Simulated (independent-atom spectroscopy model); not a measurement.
Ca₃NbGa₃Si₂O₁₄: ion backscattering

Material: Ca₃NbGa₃Si₂O₁₄, density 3.972 g/cm³ (from a DFT-relaxed cell). Simulated ion backscattering from a thin film (Rutherford cross sections with L'Ecuyer screening, mean atomic weights, no energy loss or resonances); ideal resolution, and atoms about as light as the ion give no peak.

Input settings:

```yaml
task: "rbs"
elements: ["Ca", "Nb", "Ga", "Si", "O"]
counts: [3, 1, 3, 2, 14]
density: 3.972   # g/cm^3
ion: "He"
ion_energy: 2.0   # MeV
scattering_angle: 120   # deg
```

Conditions: 2 MeV ⁴He ions, scattering angle 120°.

```csv
energy (keV),assignment,relative intensity,kinematic factor,cross section (b/sr)
927,O,29.1,0.4635,0.137
1300,Si,13.4,0.6500,0.440
1481,Ca,41.4,0.7403,0.909
1683,Ga,100.0,0.8416,2.19
1757,Nb,58.3,0.8787,3.84
```

Q: How do the shares of the listed intensity compare with the atomic fractions?

A: Ga: 41.3 % of the intensity, 13.0 % of the atoms; Nb: 24.1 % of the intensity, 4.3 % of the atoms; Ca: 17.1 % of the intensity, 13.0 % of the atoms; O: 12.0 % of the intensity, 60.9 % of the atoms; Si: 5.5 % of the intensity, 8.7 % of the atoms. The Rutherford cross section grows roughly as Z².
